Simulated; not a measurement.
Br:

```xyz
4
Lattice="3.3632 -2.3226 0.0000 3.3632 2.3226 0.0000 0.0000 0.0000 8.7023" Properties=species:S:1:pos:R:3 pbc="T T T"
Br    3.3632    0.6266    3.3948
Br    3.3632    1.6959    7.7459
Br    3.3632   -0.6266    5.3075
Br    3.3632   -1.6959    0.9564
```

Base run:

| Item | Value |
| --- | --- |
| Program | unnamed code |
| Functional | PBE |
| Potentials or basis | all-electron LAPW, scalar-relativistic |
| Cutoff | 319 eV (chosen from the basis error) |
| Basis error allowed | 0.002 eV/atom |
| k mesh | 7 × 7 × 3 |
| Occupations | fermi-dirac, width 0.05 eV |
| Spin | no spin polarisation |

Its results: band gap on the k mesh 1.91 eV, indirect (least direct gap 1.93 eV); pressure 1.8 GPa; largest force 0.868 eV/Å.

Q: After a change of settings the same cell gave: band gap on the k mesh 1.76 eV, indirect (least direct gap 1.78 eV); pressure -1.2 GPa; largest force 0.694 eV/Å. Which change was it?
A. functional from PBE to PBEsol
B. functional from PBE to r2SCAN
C. functional from PBE to LDA

A: C.

LDA binds more tightly than PBE, so the same cell stands under less pressure.

Wall-clock times with 4 atoms in the input: LDA band structure, 51 s; PBE band structure, 52 s; PBEsol band structure, 53 s; r2SCAN band structure, 55 s. They ran on 2 threads of Arm Neoverse V2. This isn't a like-for-like benchmark. The hosts were shared, so the times are rough. The program was a development build.
